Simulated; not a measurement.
# CsMgAsH12O10: checks on the settings of a gradient run

More tests of how the quadrupolar parameters of CsMgAsH12O10 respond to changes of cell, atoms or settings. The cell is a refined structure from the COD. Its positions were relaxed in an earlier run. Planned: a check of n_extra_bands; a check of algorithm.

Computed with an electronic-structure code (DFT, PBE, plane-wave PAW, default files, scalar-relativistic, as far as a step names no other, unless a step's input says otherwise).

## Step 1: The starting structure

Symmetry: F-43m, No. 216, cubic system. Conventional cell: a = 10.161 Å, b = 10.161 Å, c = 10.161 Å, α = 90.00°, β = 90.00°, γ = 90.00°. Around Cs (site symmetry -43m) lie 12 O at 3.62 Å and 24 H at 3.69 Å. Mg (site symmetry -43m) has 6 O at 2.08 Å as nearest neighbours. Around H (site symmetry m) lie 1 O at 1.00 Å. As (site symmetry -43m) has 4 O at 1.71 Å as nearest neighbours. O (site symmetry 2mm) is surrounded by 2 H at 1.00 Å. O (site symmetry 3m) has 3 H at 1.63 Å and 1 As at 1.71 Å as nearest neighbours.

As a file:

```
CELL_PARAMETERS angstrom
0.00000 5.08045 5.08045
5.08045 0.00000 5.08045
5.08045 5.08045 0.00000
ATOMIC_POSITIONS crystal
Cs 0.75000 0.75000 0.75000
Mg 0.00000 0.00000 0.00000
H 0.85175 0.26206 0.26206
H 0.62414 0.26206 0.85175
H 0.26206 0.85175 0.62414
H 0.26206 0.62414 0.26206
H 0.62414 0.26206 0.26206
H 0.26206 0.85175 0.26206
H 0.26206 0.62414 0.85175
H 0.85175 0.26206 0.62414
H 0.85175 0.62414 0.26206
H 0.26206 0.26206 0.62414
H 0.26206 0.26206 0.85175
H 0.62414 0.85175 0.26206
As 0.25000 0.25000 0.25000
O 0.79495 0.20505 0.20505
O 0.79495 0.20505 0.79495
O 0.20505 0.79495 0.79495
O 0.20505 0.79495 0.20505
O 0.79495 0.79495 0.20505
O 0.20505 0.20505 0.79495
O 0.34728 0.34728 0.34728
O 0.95817 0.34728 0.34728
O 0.34728 0.34728 0.95817
O 0.34728 0.95817 0.34728
```

The earlier run gave: gap on the mesh 4.39 eV, largest force 0.019 eV/Å, pressure 1.8 GPa.

The printed gradients, by site:

| site | atoms | first shell | V_zz (10²¹ V/m²) | η | C_Q (MHz) |
| --- | --- | --- | --- | --- | --- |
| Cs | 1 | 24 O at 3.62–4.32 Å | 0.00 | – | 0 (¹³³Cs) |
| Mg | 2 | 6 O at 2.08 Å | 0.00 | – | 0 (²⁵Mg) |
| H | 3, 4, 5, 6, … | 1 O at 1.00 Å; also 1 O at 1.63 Å | 2.74 | 0.16 | 0.190 (²H) |
| As | 15 | 4 O at 1.71 Å | 0.00 | – | 0 (⁷⁵As) |
| O16 | 16, 17, 18, 19, … | 2 H at 1.00 Å, 1 Mg at 2.08 Å | -12.31 | 0.75 | 7.62 (¹⁷O) |
| O22 | 22, 23, 24, 25 | 1 As at 1.71 Å; also 3 H at 1.63 Å | 12.52 | 0.00 | -7.74 (¹⁷O) |

Conventions: |V_zz| ≥ |V_yy| ≥ |V_xx|, η = (V_xx − V_yy)/V_zz, C_Q = eQV_zz/h. Nuclear quadrupole moments: year-2017 set (Pyykkö).

## Step 2: Trying other settings (scf.n_extra_bands = 32)

The input, input.yaml:

```yaml
crystal:
  lattice:
    - [0.0, 5.08045, 5.08045]
    - [5.08045, 0.0, 5.08045]
    - [5.08045, 5.08045, 0.0]
  atoms:
    - { symbol: Cs, position: [0.75, 0.75, 0.75] }
    - { symbol: Mg, position: [0.0, 0.0, 0.0] }
    - { symbol: H, position: [0.8517503627, 0.262055344, 0.262055344] }
    - { symbol: H, position: [0.6241389493, 0.262055344, 0.8517503627] }
    - { symbol: H, position: [0.262055344, 0.8517503627, 0.6241389493] }
    - { symbol: H, position: [0.262055344, 0.6241389493, 0.262055344] }
    - { symbol: H, position: [0.6241389493, 0.262055344, 0.262055344] }
    - { symbol: H, position: [0.262055344, 0.8517503627, 0.262055344] }
    - { symbol: H, position: [0.262055344, 0.6241389493, 0.8517503627] }
    - { symbol: H, position: [0.8517503627, 0.262055344, 0.6241389493] }
    - { symbol: H, position: [0.8517503627, 0.6241389493, 0.262055344] }
    - { symbol: H, position: [0.262055344, 0.262055344, 0.6241389493] }
    - { symbol: H, position: [0.262055344, 0.262055344, 0.8517503627] }
    - { symbol: H, position: [0.6241389493, 0.8517503627, 0.262055344] }
    - { symbol: As, position: [0.25, 0.25, 0.25] }
    - { symbol: O, position: [0.7949526277, 0.2050473723, 0.2050473723] }
    - { symbol: O, position: [0.7949526277, 0.2050473723, 0.7949526277] }
    - { symbol: O, position: [0.2050473723, 0.7949526277, 0.7949526277] }
    - { symbol: O, position: [0.2050473723, 0.7949526277, 0.2050473723] }
    - { symbol: O, position: [0.7949526277, 0.7949526277, 0.2050473723] }
    - { symbol: O, position: [0.2050473723, 0.2050473723, 0.7949526277] }
    - { symbol: O, position: [0.347275381, 0.347275381, 0.347275381] }
    - { symbol: O, position: [0.9581738569, 0.347275381, 0.347275381] }
    - { symbol: O, position: [0.347275381, 0.347275381, 0.9581738569] }
    - { symbol: O, position: [0.347275381, 0.9581738569, 0.347275381] }
kpoints:
  mp_grid: { grid: [3, 3, 3] }
scf:
  occupations: { method: fermi_dirac, width: 0.02 }
  n_extra_bands: 32
hamiltonian:
  xc: pbe
  pseudopotentials: { kind: paw }
output:
  forces: true
  stress: true
  populations: true
  efg:
    quadrupole_moments_barn: { Cs: -0.00343, Mg: 0.1994, H: 0.00285783, As: 0.311, O: -0.02558 }
    contact_densities: true
```

Run with:

```bash
$ dft run input.yaml --threads 1 --pin off --max-ram 3072MiB --backend cpu --events-out ev --progress --plain --runs-dir out
```

Log:

```text
Warning: RAYON_NUM_THREADS=1 ignored (pool sized by the plan → 1); use --threads N
scf.n_extra_bands = 32 over 53 filled bands (N_el = 106.0): the run solves 85 bands
Cs: output.efg is read without spin–orbit coupling, which moves field gradients at and beside such atoms by some per cent and up to a factor of two; PAW files take it under magnetization.noncollinear and magnetization.spin_orbit
Engine: dft, aarch64-unknown-linux-gnu
Pseudopotentials: kind: paw
Pseudopotential: Cs, paw, valence charge 9, recommended cutoff 420 eV (normal), Cs.paw
Pseudopotential: Mg, paw, valence charge 10, recommended cutoff 420 eV (normal), Mg.paw
Pseudopotential: H, paw, valence charge 1, recommended cutoff 420 eV (normal), H.paw
Pseudopotential: As, paw, valence charge 15, recommended cutoff 420 eV (normal), As.paw
Pseudopotential: O, paw, valence charge 6, recommended cutoff 420 eV (normal), O.paw
Functional definition: PBE
  parameter kappa = 0.804
  parameter beta = 0.06672455060314922
  exchange = pbe_x(kappa = kappa, mu = beta*pi^2/3)
  correlation = pbe_c(beta = beta)
Crystal: 25 atoms, lattice volume = 262.263 Å³
Basis set: ecut = 420 eV, 5065 PW (Γ), exchange–correlation on 100×100×100 points (8 copies of the dense FFT grid, shifted against one another)
Bands: 85, of which v1, the nominal top of the filled ones, is band 53 counted from 1 (52 counted from 0)
Symmetry: 24 space group operations
Space group: F-43m (ITA 216), of the structure as read, at distance tolerance 6.4e-5 Å
k-points: 4 of 27 (time reversal used)
Non-local potential: Cs, projectors of the file, l = 0: 3, l = 1: 2, l = 2: 2, l = 3: 2
Non-local potential: Mg, projectors of the file, l = 0: 3, l = 1: 2, l = 2: 1
Non-local potential: H, projectors of the file, l = 0: 2, l = 1: 1
Non-local potential: As, projectors of the file, l = 0: 2, l = 1: 2, l = 2: 3, l = 3: 1
Non-local potential: O, projectors of the file, l = 0: 2, l = 1: 2, l = 2: 1
PAW form: soft (Blöchl's): semilocal exchange-correlation on the pseudo side does not see the compensation charge
PAW one-centre angular grid: Cs, 194 points (default); XC on 64 Gauss nodes
PAW one-centre angular grid: Mg, 110 points (default); XC on 64 Gauss nodes
PAW one-centre angular grid: H, 110 points (default); XC on 64 Gauss nodes
PAW one-centre angular grid: As, 590 points (default); XC on 64 Gauss nodes
PAW one-centre angular grid: O, 110 points (default); XC on 64 Gauss nodes
Initial density: superposition of atomic densities (neutral atoms: chi_scale 0, normalization atom), corrected by the library's trained network
Initial wavefunctions: pseudopotential atomic-orbital guess
Functional: x = pbe(κ = 0.804, μ = 0.2195149727645171), c = pbe(β = 0.06672455060314922)
SCF iter   1: F=—  HF=-18323.516764 eV  |F-HF|=—  |Δ(HF+E_count)|=         —  Δρ=2.44e-3  dr2=1.37e-2  ethr=1.77e-3  ⟨swp⟩=5.8  Hψ=1526  notcnv=0  defer=64
preconditioner: auto → Resta (q_TF=auto, 2.346 Å⁻¹)  ε∞=2.5  [insulator: Δε(μ)=4.411 eV  Ē_g=17.730 eV  σ=0.020 eV  W_gap=1.00  n_scr=58 (ndim 8)  ℏωp=21.5 eV  f_vac=0.166  D(μ)=0.00/eV (n_scr^D=0)  ε∞_Penn≈2.5]
SCF iter   2: F=—  HF=-18323.498979 eV  |F-HF|=—  |Δ(HF+E_count)|=   1.78e-2  Δρ=1.06e-3  dr2=2.50e-3  ethr=1.29e-5  ⟨swp⟩=2.0  Hψ=627  notcnv=0  defer=100
SCF iter   3: F=—  HF=-18323.497868 eV  |F-HF|=—  |Δ(HF+E_count)|=   1.11e-3  Δρ=3.41e-4  dr2=3.43e-4  ethr=2.36e-6  ⟨swp⟩=2.0  Hψ=475  notcnv=0  defer=100
SCF iter   4: F=—  HF=-18323.497905 eV  |F-HF|=—  |Δ(HF+E_count)|=   3.68e-5  Δρ=2.34e-4  dr2=1.26e-4  ethr=3.24e-7  ⟨swp⟩=3.0  Hψ=506  notcnv=0  defer=100
SCF iter   5: F=—  HF=-18323.497899 eV  |F-HF|=—  |Δ(HF+E_count)|=   5.59e-6  Δρ=5.01e-5  dr2=6.73e-6  ethr=1.19e-7  ⟨swp⟩=2.0  Hψ=384  notcnv=0  defer=100
SCF iter   6: F=—  HF=-18323.497831 eV  |F-HF|=—  |Δ(HF+E_count)|=   6.85e-5  Δρ=2.10e-5  dr2=9.41e-7  ethr=6.35e-9  ⟨swp⟩=2.0  Hψ=436  notcnv=0  defer=100
SCF iter   7: F=-18323.497831 eV  HF=-18323.497831 eV  |F-HF|=4.87e-8  |Δ(HF+E_count)|=   2.71e-7  Δρ=4.39e-6  dr2=4.87e-8  ethr=9.43e-11  ⟨swp⟩=15.0  Hψ=2415  notcnv=0
SCF 1 converged in 7 iterations: F = -18323.497831 eV  dr2 = 4.87e-8
SCF converged after 7 iterations
Free energy (F): -18323.497831 eV
Harris-Foulkes:  -18323.497831 eV  (|F-HF|=4.87e-8)
Internal energy: -18323.497831 eV  (E = F + TS)
E sigma→0 (E₀):  -18323.497831 eV
Fermi energy:    3.475771 eV
--- Per-component energies (eV) ---
  E_band       = -1200.500215
  E_kinetic    = 2248.273653
  E_local      = -10908.821295  (includes V_loc(G=0)·N_el)
  E_nonlocal   = -37.581983
  E_hartree    = 4508.835742
  E_xc         = -1126.880775
  E_vxc        = -1322.319463  (∫ρ·V_xc dr)
  E_paw        = -8792.893398  (= ΣΔE_a)
  E_vpaw       = -197.739973  (= ΣTr[D̂ρ^β])
  E_aug_tail   = 0.011394  (compensation charges beyond the density's cutoff)
  E_ewald      = -4214.441169
  E_smearing   = -0.000000  (= −TS)
  E_closure    = 0.000000  (closes the sum)
  Σ components = -18323.497831   (vs F -18323.497831, Δ=0.00e0)
--- Forces (eV/Å), atoms counted from 1 ---
  atom   1  Cs     0.00000000    -0.00000000     0.00000000
  atom   2  Mg     0.00000000    -0.00000000    -0.00000000
  atom   3  H      0.00617474    -0.00349154    -0.00349154
  atom   4  H     -0.00349154    -0.00617474     0.00349154
  atom   5  H     -0.00617474     0.00349154    -0.00349154
  atom   6  H      0.00349154     0.00617474     0.00349154
  atom   7  H      0.00617474     0.00349154     0.00349154
  atom   8  H     -0.00349154     0.00617474    -0.00349154
  atom   9  H     -0.00617474    -0.00349154     0.00349154
  atom  10  H      0.00349154    -0.00617474    -0.00349154
  atom  11  H      0.00349154    -0.00349154    -0.00617474
  atom  12  H      0.00349154     0.00349154     0.00617474
  atom  13  H     -0.00349154    -0.00349154     0.00617474
  atom  14  H     -0.00349154     0.00349154    -0.00617474
  atom  15  As     0.00000000    -0.00000000    -0.00000000
  atom  16  O     -0.01877748    -0.00000000    -0.00000000
  atom  17  O      0.00000000     0.01877748     0.00000000
  atom  18  O      0.01877748    -0.00000000    -0.00000000
  atom  19  O      0.00000000    -0.01877748     0.00000000
  atom  20  O      0.00000000    -0.00000000     0.01877748
  atom  21  O      0.00000000     0.00000000    -0.01877748
  atom  22  O     -0.00798362    -0.00798362    -0.00798362
  atom  23  O     -0.00798362     0.00798362     0.00798362
  atom  24  O      0.00798362     0.00798362    -0.00798362
  atom  25  O      0.00798362    -0.00798362     0.00798362
  max |Σ_I F_I| component: 6.94e-18 eV/Å
--- Stress (GPa, compression-positive) ---
        1.838459      -0.000000      -0.000000
        0.000000       1.838459       0.000000
       -0.000000       0.000000       1.838459
  P = ⅓ Tr σ = 1.8385 GPa (18.385 kbar)
--- PAW observables at the nuclei: V_zz in 10²¹ V/m², potentials from the cell's mean, atoms counted from 1 ---
  atom   1  Cs V_zz =    -0.000000   η = 0.0000   by run symmetry: forbidden   C_q = +0.0000 MHz
            electrostatic potential = -9370.333009 V   contact ρ = 1900598.385437 e/Å³
  atom   2  Mg V_zz =    +0.000000   η = 0.0000   by run symmetry: forbidden   C_q = +0.0000 MHz
            electrostatic potential = -1099.022434 V   contact ρ = 7795.422966 e/Å³
  atom   3  H  V_zz =    +2.744634   η = 0.1593   by run symmetry: allowed   C_q = +0.1897 MHz
            electrostatic potential = -35.667278 V   contact ρ = 2.748179 e/Å³
  atom   4  H  V_zz =    +2.744634   η = 0.1593   by run symmetry: allowed   C_q = +0.1897 MHz
            electrostatic potential = -35.667278 V   contact ρ = 2.748179 e/Å³
  atom   5  H  V_zz =    +2.744634   η = 0.1593   by run symmetry: allowed   C_q = +0.1897 MHz
            electrostatic potential = -35.667278 V   contact ρ = 2.748179 e/Å³
  atom   6  H  V_zz =    +2.744634   η = 0.1593   by run symmetry: allowed   C_q = +0.1897 MHz
            electrostatic potential = -35.667278 V   contact ρ = 2.748179 e/Å³
  atom   7  H  V_zz =    +2.744634   η = 0.1593   by run symmetry: allowed   C_q = +0.1897 MHz
            electrostatic potential = -35.667278 V   contact ρ = 2.748179 e/Å³
  atom   8  H  V_zz =    +2.744634   η = 0.1593   by run symmetry: allowed   C_q = +0.1897 MHz
            electrostatic potential = -35.667278 V   contact ρ = 2.748179 e/Å³
  atom   9  H  V_zz =    +2.744634   η = 0.1593   by run symmetry: allowed   C_q = +0.1897 MHz
            electrostatic potential = -35.667278 V   contact ρ = 2.748179 e/Å³
  atom  10  H  V_zz =    +2.744634   η = 0.1593   by run symmetry: allowed   C_q = +0.1897 MHz
            electrostatic potential = -35.667278 V   contact ρ = 2.748179 e/Å³
  atom  11  H  V_zz =    +2.744634   η = 0.1593   by run symmetry: allowed   C_q = +0.1897 MHz
            electrostatic potential = -35.667278 V   contact ρ = 2.748179 e/Å³
  atom  12  H  V_zz =    +2.744634   η = 0.1593   by run symmetry: allowed   C_q = +0.1897 MHz
            electrostatic potential = -35.667278 V   contact ρ = 2.748179 e/Å³
  atom  13  H  V_zz =    +2.744634   η = 0.1593   by run symmetry: allowed   C_q = +0.1897 MHz
            electrostatic potential = -35.667278 V   contact ρ = 2.748179 e/Å³
  atom  14  H  V_zz =    +2.744634   η = 0.1593   by run symmetry: allowed   C_q = +0.1897 MHz
            electrostatic potential = -35.667278 V   contact ρ = 2.748179 e/Å³
  atom  15  As V_zz =    -0.000000   η = 0.0000   by run symmetry: forbidden   C_q = -0.0000 MHz
            electrostatic potential = -4507.064335 V   contact ρ = 235457.234603 e/Å³
  atom  16  O  V_zz =   -12.312890   η = 0.7548   by run symmetry: allowed   C_q = +7.6158 MHz
            electrostatic potential = -617.586884 V   contact ρ = 2153.862987 e/Å³
  atom  17  O  V_zz =   -12.312890   η = 0.7548   by run symmetry: allowed   C_q = +7.6158 MHz
            electrostatic potential = -617.586884 V   contact ρ = 2153.862987 e/Å³
  atom  18  O  V_zz =   -12.312890   η = 0.7548   by run symmetry: allowed   C_q = +7.6158 MHz
            electrostatic potential = -617.586884 V   contact ρ = 2153.862987 e/Å³
  atom  19  O  V_zz =   -12.312890   η = 0.7548   by run symmetry: allowed   C_q = +7.6158 MHz
            electrostatic potential = -617.586884 V   contact ρ = 2153.862987 e/Å³
  atom  20  O  V_zz =   -12.312890   η = 0.7548   by run symmetry: allowed   C_q = +7.6158 MHz
            electrostatic potential = -617.586884 V   contact ρ = 2153.862987 e/Å³
  atom  21  O  V_zz =   -12.312890   η = 0.7548   by run symmetry: allowed   C_q = +7.6158 MHz
            electrostatic potential = -617.586884 V   contact ρ = 2153.862987 e/Å³
  atom  22  O  V_zz =   +12.517003   η = 0.0000   by run symmetry: allowed   C_q = -7.7420 MHz
            electrostatic potential = -617.920434 V   contact ρ = 2158.329989 e/Å³
  atom  23  O  V_zz =   +12.517003   η = 0.0000   by run symmetry: allowed   C_q = -7.7420 MHz
            electrostatic potential = -617.920434 V   contact ρ = 2158.329989 e/Å³
  atom  24  O  V_zz =   +12.517003   η = 0.0000   by run symmetry: allowed   C_q = -7.7420 MHz
            electrostatic potential = -617.920434 V   contact ρ = 2158.329989 e/Å³
  atom  25  O  V_zz =   +12.517003   η = 0.0000   by run symmetry: allowed   C_q = -7.7420 MHz
            electrostatic potential = -617.920434 V   contact ρ = 2158.329989 e/Å³
--- Band table (eV) ---
  k-point 0: bands = ["-70.5649", "-37.3243", "-37.3243", "-37.3243", "-33.8759", "-33.8759", "-33.8759", "-33.7827", "-33.7827", "-18.0006", "-17.8227", "-17.0160", "-17.0160", "-17.0160", "-16.8514", "-16.8514", "-16.6625", "-15.2808", "-15.2808", "-15.2808", "-6.4447", "-5.2780", "-5.2780", "-5.2780", "-5.0880", "-5.0880", "-5.0880", "-4.7599", "-4.7599", "-4.7599", "-3.1763", "-3.1763", "-3.1763", "-3.0256", "-2.0356", "-2.0356", "-1.5801", "-1.5801", "-1.5801", "0.0652", "0.0652", "0.2100", "0.2100", "0.2100", "0.4621", "0.4621", "0.4621", "0.8148", "0.8148", "0.8148", "1.2096", "1.2096", "1.2096", "5.6482", "8.3875", "8.7371", "8.7371", "8.7371", "9.0396", "9.0396", "9.8884", "10.1098", "10.1098", "10.1098", "11.4291", "11.4291", "11.4291", "11.6717", "12.2128", "12.2128", "12.2128", "13.6988", "14.1078", "14.1078", "14.1078", "14.2737", "14.2737", "15.0549", "15.0549", "15.0549", "15.2433", "15.2433", "15.2433", "15.2534", "15.2534"]
  k-point 1: bands = ["-70.5649", "-37.3243", "-37.3243", "-37.3243", "-33.8759", "-33.8759", "-33.8759", "-33.7827", "-33.7827", "-17.9414", "-17.7662", "-17.1436", "-16.9817", "-16.9817", "-16.8984", "-16.8984", "-16.7806", "-15.2605", "-15.2605", "-15.1239", "-6.6276", "-5.4766", "-5.4766", "-5.1006", "-5.0858", "-5.0267", "-5.0267", "-4.7503", "-4.7503", "-4.7157", "-3.2950", "-2.9208", "-2.9208", "-2.8465", "-2.2035", "-2.2035", "-1.5589", "-1.3996", "-1.3996", "-0.2186", "-0.1243", "-0.1243", "0.3745", "0.3745", "0.4802", "0.4802", "0.4950", "0.7248", "0.7248", "0.7614", "1.1038", "1.1038", "1.2593", "6.3355", "8.0881", "8.8628", "8.9045", "8.9045", "9.3340", "9.3340", "9.9785", "10.0343", "10.0343", "10.2109", "10.5154", "11.3456", "11.3456", "12.1322", "12.3863", "12.3863", "12.9033", "13.4979", "13.4979", "13.5405", "14.1022", "14.1022", "14.3301", "14.6679", "14.6679", "14.7554", "15.1724", "15.1724", "15.2140", "15.3925", "15.3925"]
  k-point 2: bands = ["-70.5649", "-37.3243", "-37.3243", "-37.3243", "-33.8759", "-33.8759", "-33.8758", "-33.7827", "-33.7827", "-17.9346", "-17.7193", "-17.0926", "-17.0319", "-17.0319", "-17.0303", "-16.8498", "-16.7463", "-15.2532", "-15.2532", "-15.0798", "-6.6719", "-5.5575", "-5.5575", "-5.1595", "-5.0076", "-5.0076", "-4.9028", "-4.7379", "-4.7379", "-4.7158", "-3.3458", "-3.1621", "-2.7209", "-2.7209", "-2.1080", "-1.9299", "-1.7301", "-1.7301", "-1.1625", "-0.4052", "0.0244", "0.0244", "0.0923", "0.1759", "0.4970", "0.5262", "0.5262", "0.7697", "0.7697", "0.8281", "1.0401", "1.1487", "1.1487", "6.5429", "8.2898", "8.6471", "9.1449", "9.1449", "9.1489", "9.3351", "9.8088", "9.9113", "9.9113", "10.6640", "10.7526", "11.1542", "11.1542", "11.7061", "12.4936", "12.8553", "12.8553", "13.3294", "13.7034", "13.7515", "13.8780", "13.8780", "14.3187", "14.5304", "14.5440", "14.5440", "15.0275", "15.0442", "15.0442", "15.1476", "15.6269"]
  k-point 3: bands = ["-70.5649", "-37.3243", "-37.3243", "-37.3243", "-33.8759", "-33.8759", "-33.8759", "-33.7827", "-33.7827", "-17.9225", "-17.6632", "-17.1860", "-17.1282", "-16.9942", "-16.9369", "-16.8929", "-16.7557", "-15.2476", "-15.2468", "-15.0345", "-6.7185", "-5.6288", "-5.5771", "-5.1569", "-5.0690", "-4.9900", "-4.7951", "-4.7367", "-4.7233", "-4.7112", "-3.4149", "-3.0058", "-2.6519", "-2.5608", "-2.3543", "-2.0683", "-1.8040", "-1.4008", "-1.1199", "-0.4984", "-0.1502", "-0.0270", "0.0769", "0.3249", "0.4712", "0.5296", "0.6301", "0.6856", "0.7126", "0.8204", "1.0249", "1.0602", "1.2034", "6.8854", "7.9902", "8.7445", "9.1340", "9.1787", "9.4022", "9.5476", "9.7845", "9.8030", "10.0112", "10.2882", "10.7350", "11.1180", "11.3865", "11.9461", "12.4960", "12.6168", "12.8527", "13.2191", "13.2532", "13.3787", "14.0641", "14.0806", "14.3341", "14.6607", "14.6941", "14.7760", "14.8531", "14.9360", "15.1318", "15.1362", "15.3479"]
--- Löwdin populations: 25 sites ---
  site symbol       q [e]
     0     Cs      8.1301
     1     Mg      8.3884
     2      H      0.6306
     3      H      0.6306
     4      H      0.6306
     5      H      0.6306
     6      H      0.6306
     7      H      0.6306
     8      H      0.6306
     9      H      0.6306
    10      H      0.6306
    11      H      0.6306
    12      H      0.6306
    13      H      0.6306
    14     As     13.1472
    15      O      6.8081
    16      O      6.8081
    17      O      6.8081
    18      O      6.8081
    19      O      6.8081
    20      O      6.8081
    21      O      6.7701
    22      O      6.7701
    23      O      6.7701
    24      O      6.7701
  spilling = 0.007907 (of n_electrons = 106.000000)
```

Run time: 13 s. Hardware: 1 thread of Arm Neoverse V2, shared host; peak memory 0.56 GiB.

The run ends with gap on the mesh 4.39 eV, largest force 0.019 eV/Å, pressure 1.8 GPa.

Against step 1 (V_zz in 10²¹ V/m²):

| site | atoms | V_zz, PBE relaxed | V_zz, n_extra_bands 32 | η, PBE relaxed | η, n_extra_bands 32 |
| --- | --- | --- | --- | --- | --- |
| Cs | 1 | 0.00 | 0.00 | – | – |
| Mg | 2 | 0.00 | 0.00 | – | – |
| H | 3, 4, 5, … | 2.74 | 2.74 | 0.16 | 0.16 |
| As | 15 | 0.00 | 0.00 | – | – |
| O16 | 16, 17, 18, … | -12.31 | -12.31 | 0.75 | 0.75 |
| O22 | 22, 23, 24, … | 12.52 | 12.52 | 0.00 | 0.00 |

The sizes of the gradients above 0.15 moved by less than 0.1 % at any site. The free energy stayed within 0.1 meV/atom.

(Continued in part 2 of 2.)
